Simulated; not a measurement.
EuPtGe3

Method: r²SCAN, scalar-relativistic; collinear spin; PAW, 500 eV, 10×10×10 k-mesh, Gaussian smearing of 0.05 eV. The datasets are the program's generated set soft_2.

```cif
data_structure
_symmetry_space_group_name_H-M 'P 1'
_symmetry_Int_Tables_number 1
_cell_length_a 5.9246
_cell_length_b 5.9246
_cell_length_c 5.9246
_cell_angle_alpha 135.559
_cell_angle_beta 135.559
_cell_angle_gamma 64.663
_cell_volume 100.52
loop_
_atom_site_label
_atom_site_type_symbol
_atom_site_fract_x
_atom_site_fract_y
_atom_site_fract_z
_atom_site_occupancy
Eu1 Eu 0.99844 0.99844 0.00000 1
Ge1 Ge 0.40399 0.40399 0.00000 1
Ge2 Ge 0.75744 0.25744 0.50000 1
Ge3 Ge 0.25744 0.75744 0.50000 1
Pt1 Pt 0.64845 0.64845 0.00000 1
```

The chain of runs began from a measured cell (COD), expanded in volume.

Magnetic state: ferromagnetic, site spin moments Eu 6.81 μB.

Cell and atoms are those of this level's equilibrium.

Path: Γ–X–P–N–Γ–M–S | S0–Γ | X–R | G–M, with Γ = (0.000, 0.000, 0.000), X = (0.000, 0.000, 0.500), P = (0.250, 0.250, 0.250), N = (0.000, 0.500, 0.000), M = (0.500, 0.500, -0.500), S = (0.300, 0.700, -0.300), S0 = (-0.300, 0.300, 0.300), R = (-0.100, 0.100, 0.500), G = (0.500, 0.500, -0.100) in reciprocal vectors of the calculation's cell.

Question: Is it a metal or an insulator, and if it has a gap, where are the band edges on this path?

Answer: A metal: bands cross the Fermi level.

Levels between -6 and 6 eV from the Fermi level at the path's named points:
| point | spin | below E_F (eV) | above E_F (eV) |
| --- | --- | --- | --- |
| Γ | up | -5.59 -5.59 -4.38 -3.91 -3.48 -3.45 -2.16 -2.16 -0.67 -0.67 -0.41 -0.41 -0.36 -0.35 -0.33 | 0.47 0.47 0.81 1.00 3.37 4.24 4.24 4.26 4.78 5.36 5.36 |
| Γ | down | -5.59 -5.59 -4.32 -3.92 -3.45 -3.39 -2.12 -2.12 | 0.16 0.16 1.10 1.28 4.29 4.38 4.38 4.66 5.80 5.87 5.89 5.89 5.90 5.96 |
| X | up | -5.34 -4.39 -4.08 -3.94 -3.76 -2.76 -2.66 -2.43 -0.45 -0.42 -0.39 -0.39 -0.38 -0.38 -0.34 | 2.33 3.34 3.95 3.97 4.00 4.56 5.15 5.33 5.54 |
| X | down | -5.31 -4.40 -4.03 -3.93 -3.66 -2.68 -2.53 -2.36 | 2.50 3.42 4.38 4.50 4.59 5.28 5.39 5.53 5.68 5.79 5.91 5.99 |
| P | up | -5.14 -4.39 -3.94 -3.94 -3.84 -2.67 -2.67 -2.38 -0.43 -0.43 -0.40 -0.39 -0.38 -0.38 -0.33 | 1.53 3.46 3.46 3.93 4.02 4.89 5.19 |
| P | down | -5.12 -4.40 -3.87 -3.87 -3.84 -2.57 -2.57 -2.28 | 1.75 3.66 3.66 4.49 4.94 5.31 5.72 5.72 5.77 5.96 5.96 5.96 |
| N | up | -5.40 -4.97 -4.62 -4.60 -3.92 -3.52 -2.36 -1.49 -0.90 -0.63 -0.42 -0.39 -0.38 -0.36 -0.32 | 0.10 0.28 1.42 1.89 2.14 3.38 4.16 5.02 5.54 |
| N | down | -5.32 -4.97 -4.60 -4.59 -3.90 -3.48 -2.28 -1.32 -0.43 -0.01 | 1.56 2.16 2.66 3.95 4.97 5.36 5.53 5.75 5.89 5.97 5.98 |
| M | up | -5.19 -5.18 -5.18 -3.89 -3.22 -3.22 -2.81 -0.74 -0.42 -0.41 -0.41 -0.38 -0.36 -0.32 -0.32 | 1.48 1.48 1.86 1.97 2.62 2.95 2.95 3.23 3.35 4.95 5.57 5.57 |
| M | down | -5.19 -5.19 -5.16 -3.90 -3.15 -3.15 -2.77 -0.53 | 1.93 1.93 2.19 2.31 2.76 3.01 3.01 3.25 4.13 4.93 5.07 5.07 5.87 |
| S and S0 | up | -5.43 -4.90 -4.79 -4.57 -4.17 -2.71 -2.41 -1.81 -0.72 -0.50 -0.41 -0.39 -0.37 -0.35 -0.33 | 0.03 0.62 1.23 2.90 3.00 3.05 3.33 3.71 5.08 |
| S and S0 | down | -5.35 -4.91 -4.78 -4.56 -4.17 -2.63 -2.33 -1.67 -0.27 | 0.54 1.41 3.22 3.22 3.65 3.74 4.09 5.49 5.64 5.90 5.96 |
| R and G | up | -5.33 -4.56 -4.35 -4.04 -3.58 -2.94 -2.34 -1.82 -0.44 -0.42 -0.39 -0.38 -0.37 -0.37 -0.33 | 2.11 2.85 3.32 3.69 4.23 4.63 4.85 4.88 |
| R and G | down | -5.30 -4.56 -4.27 -3.99 -3.51 -2.92 -2.20 -1.71 | 2.35 2.92 3.65 3.87 4.89 5.07 5.37 5.51 5.83 5.85 6.00 |

Without a U the 4f levels of Eu lie too near the Fermi level, so their share of the states there, and what hangs on it, is overstated. Spin–orbit coupling, which matters for such heavy elements, is left out. The run wasn't fully tested for a lower electronic state. Site moments are of spin, integrated over atomic spheres. No antiparallel order was tried.

The run behind this (5 atoms in its input, 2 SCF iterations) took 4.2 min of wall time on 4 threads of Arm Neoverse V2, with a peak memory of 2.4 GiB. Command: `dft run input.yaml --threads 4 --pin off --max-ram 7168MiB --backend cpu --events-out ev --progress --plain --runs-dir out`. The host was shared with other jobs. The program was a development build.
